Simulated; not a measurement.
## Cu2Se: projected DOS by orbital

```
CELL_PARAMETERS angstrom
0.00000 2.92000 2.92000
2.92000 0.00000 2.92000
2.92000 2.92000 0.00000
ATOMIC_POSITIONS crystal
Cu 0.75000 0.75000 0.75000
Cu 0.50000 0.50000 0.50000
Se 0.00000 0.00000 0.00000
```

Atom numbers follow the list: Cu1, Cu2, Se3.

The cell is COD entry 9008064, as deposited and not checked against the literature; nothing was relaxed. It is an old determination, and later ones may differ.

These are results of DFT, PBE, all-electron LAPW, scalar-relativistic, not measurements.

The runs use a Γ-centred 12×12×12 k mesh, Fermi–Dirac smearing of 0.05 eV, basis error target 1 meV/atom, no spin polarisation.

States per eV for one atom of each kind, in 0.4 eV bins named by their centres, from the Fermi level, projected on a minimal set of Löwdin-orthogonalised atomic shells; orbitals are real harmonics on the Cartesian axes, equal curves share a column, and empty bins are left out, as is all above 7.5 eV, near the top of the computed bands.

Cu1 3d:

```
# E all dz2=dx2-y2 dxz=dyz=dxy
-13.9 0.01 0.00 0.00
-13.5 0.08 0.00 0.03
-6.7 0.01 0.00 0.00
-6.3 0.14 0.02 0.03
-5.9 0.14 0.02 0.03
-5.5 0.07 0.00 0.02
-5.1 0.23 0.07 0.03
-4.7 0.56 0.11 0.12
-4.3 2.44 0.21 0.67
-3.9 0.02 0.00 0.01
-3.5 1.28 0.02 0.41
-3.1 9.28 1.80 1.90
-2.7 3.87 1.40 0.35
-2.3 1.25 0.52 0.07
-1.9 0.64 0.20 0.08
-1.5 2.98 0.51 0.65
-1.1 0.60 0.06 0.16
-0.7 0.45 0.03 0.13
-0.3 0.39 0.01 0.12
0.1 0.03 0.00 0.01
0.5 0.05 0.00 0.02
0.9 0.06 0.00 0.02
1.3 0.06 0.00 0.02
1.7 0.06 0.00 0.02
2.1 0.05 0.00 0.02
2.5 0.02 0.00 0.01
2.9 0.01 0.00 0.00
3.3 0.05 0.00 0.02
3.7 0.03 0.00 0.01
4.1 0.02 0.00 0.00
4.5 0.01 0.00 0.00
4.9 0.02 0.00 0.01
5.3 0.02 0.00 0.00
5.7 0.01 0.00 0.00
6.1 0.01 0.00 0.00
6.5 0.01 0.00 0.00
6.9 0.01 0.00 0.00
```

Cu2 3d:

```
# E all dz2=dx2-y2 dxz=dyz=dxy
-13.5 0.05 0.02 0.00
-6.7 0.01 0.00 0.00
-6.3 0.09 0.01 0.02
-5.9 0.06 0.01 0.01
-5.5 0.01 0.00 0.00
-5.1 0.07 0.02 0.01
-4.7 0.22 0.07 0.02
-4.3 0.72 0.33 0.02
-3.5 0.11 0.01 0.03
-3.1 2.77 0.21 0.79
-2.7 2.55 0.15 0.75
-2.3 1.79 0.15 0.50
-1.9 5.01 1.87 0.43
-1.5 8.54 1.48 1.86
-1.1 1.38 0.25 0.29
-0.7 0.81 0.20 0.13
-0.3 0.48 0.15 0.06
0.5 0.01 0.00 0.00
0.9 0.02 0.00 0.00
1.3 0.04 0.01 0.01
1.7 0.03 0.01 0.00
2.1 0.02 0.01 0.00
2.5 0.01 0.00 0.00
3.3 0.02 0.01 0.00
3.7 0.04 0.00 0.01
4.1 0.03 0.00 0.01
4.5 0.01 0.00 0.00
4.9 0.02 0.00 0.01
5.3 0.01 0.00 0.00
```

Se3 4p:

```
# E all pz=px=py
-13.5 0.01 0.00
-6.7 0.20 0.07
-6.3 1.35 0.45
-5.9 0.85 0.28
-5.5 0.14 0.05
-5.1 0.81 0.27
-4.7 1.32 0.44
-4.3 3.24 1.08
-3.9 0.05 0.02
-3.5 0.02 0.01
-3.1 0.17 0.06
-2.7 0.61 0.20
-2.3 0.29 0.10
-1.9 0.09 0.03
-1.5 0.46 0.15
-1.1 0.60 0.20
-0.7 0.79 0.26
-0.3 0.88 0.29
0.1 0.03 0.01
0.5 0.07 0.02
0.9 0.15 0.05
1.3 0.28 0.09
1.7 0.29 0.10
2.1 0.21 0.07
2.5 0.07 0.02
2.9 0.06 0.02
3.3 0.33 0.11
3.7 0.32 0.11
4.1 0.25 0.08
4.5 0.05 0.02
4.9 0.26 0.09
5.3 0.18 0.06
5.7 0.10 0.03
6.1 0.07 0.02
6.5 0.05 0.02
6.9 0.05 0.02
7.3 0.04 0.01
```

Cu1 4s:

```
# E all
-13.9 0.15
-13.5 0.20
-6.7 0.05
-6.3 0.45
-5.9 0.31
-5.5 0.03
-5.1 0.05
-4.7 0.08
-4.3 0.03
-3.5 0.03
-3.1 0.13
-2.7 0.05
-1.9 0.01
-1.5 0.10
-1.1 0.04
-0.7 0.04
-0.3 0.01
0.5 0.01
0.9 0.06
1.3 0.17
1.7 0.25
2.1 0.22
2.5 0.04
2.9 0.03
3.3 0.33
3.7 0.56
4.1 0.42
4.5 0.04
4.9 0.23
5.3 0.12
5.7 0.05
6.1 0.03
6.5 0.03
6.9 0.04
7.3 0.04
```

Cu2 4s:

```
# E all
-13.9 0.09
-13.5 0.08
-6.7 0.09
-6.3 0.37
-5.9 0.16
-5.5 0.04
-5.1 0.08
-4.7 0.08
-4.3 0.10
-3.5 0.21
-3.1 0.16
-2.7 0.06
-2.3 0.01
-1.9 0.02
-1.5 0.14
-1.1 0.04
-0.7 0.02
-0.3 0.01
0.1 0.06
0.5 0.16
0.9 0.25
1.3 0.38
1.7 0.37
2.1 0.27
2.5 0.10
2.9 0.11
3.3 0.43
3.7 0.22
4.1 0.11
4.5 0.04
4.9 0.09
5.3 0.10
5.7 0.08
6.1 0.04
6.5 0.03
6.9 0.01
7.3 0.01
```

Se3 4s:

```
# E all
-13.9 0.75
-13.5 3.38
-6.7 0.01
-6.3 0.05
-5.9 0.05
-5.5 0.02
-5.1 0.01
-4.7 0.01
-3.1 0.04
-2.7 0.03
-1.9 0.04
-1.5 0.15
-1.1 0.02
-0.7 0.01
-0.3 0.01
0.1 0.01
0.5 0.02
0.9 0.04
1.3 0.07
1.7 0.06
2.1 0.03
3.3 0.01
3.7 0.02
4.1 0.01
4.9 0.01
```

The run behind this (3 atoms in its input) took 72 s (wall time) on one thread (processor not recorded). The program was a development build.
